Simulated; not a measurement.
Crystal: TePd.

```
CELL_PARAMETERS angstrom
4.15210 0.00000 0.00000
-2.07605 3.59582 0.00000
0.00000 0.00000 5.67190
ATOMIC_POSITIONS crystal
Te 0.66667 0.33333 0.75000
Te 0.33333 0.66667 0.25000
Pd 0.00000 0.00000 0.50000
Pd 0.00000 0.00000 0.00000
```

Base run:

- Program: an electronic-structure code
- Functional: LDA
- Potentials or basis: all-electron LAPW, scalar-relativistic
- Cutoff: 237 eV
- Density cutoff: 949 eV
- Basis error allowed: 0.002 eV/atom
- k mesh: 7 × 7 × 5
- Occupations: fermi-dirac, width 0.05 eV
- Spin: no spin polarisation

Its results: pressure -3.4 GPa.

Q: The run is repeated on the same cell with these changes: functional from LDA to r2SCAN. What comes out?

A: Pressure 3.0 GPa.

Not every run made on this cell is shown here.

Timing: of two timed runs behind this (inputs of 4 atoms), the shorter took 28 s of wall time and the longer 31 s, on 2 threads of Arm Neoverse V1. The hosts were shared, and the program was a development build.
